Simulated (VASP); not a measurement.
The system is YSb.

```
Sb Y
1.0
     0.00000    3.09500    3.09500
     3.09500    0.00000    3.09500
     3.09500    3.09500    0.00000
Sb Y
1 1
Direct
  0.00000 0.00000 0.00000
  0.50000 0.50000 0.50000
```

* Program: VASP 6.6.1
* Task: single point
* Functional: PBE
* Potentials or basis: VASP PAW PBE potentials, release 64 (Sb, Y_sv)
* Cutoff: 520 eV
* k mesh: 8 × 8 × 8
* Occupations: fermi-dirac, width 0.05 eV
* Spin: no spin polarisation

On this cell: pressure 0.5 GPa; largest force zero by symmetry; band gap on the k mesh none (metal or under the smearing width).

The same run follows on a disturbed copy (atoms moved at random, drawn with an rms of 0.05 Å):

```
Sb Y
1.0
     0.00000    3.09500    3.09500
     3.09500    0.00000    3.09500
     3.09500    3.09500    0.00000
Sb Y
1 1
Direct
  0.99456 0.00094 0.99519
  0.50423 0.49907 0.50558
```

**Question.** What changes?

**Answer.** The energy (extrapolated to zero smearing) moves by +6.3 meV/atom; pressure 0.6 GPa; largest force 0.354 eV/Å; band gap on the k mesh none (metal or under the smearing width).

Forces in eV/Å, atoms in the order of the input:
```
Sb   0.129  0.308  0.118
Y   -0.129 -0.308 -0.118
```

Stress tensor (GPa, compression positive):
```
 0.50 -0.05 -0.02
-0.05  0.74 -0.05
-0.02 -0.05  0.49
```

Of two timed runs behind this (PBE single point; inputs of 2 atoms), the shorter took 42 s of wall time and the longer 4.2 min, on one MPI rank of Intel Xeon Platinum 8488C (Sapphire Rapids). Launch command: `mpirun -np 1 vasp_std > vasp.out`. The hosts were shared with other jobs, which can slow a run.
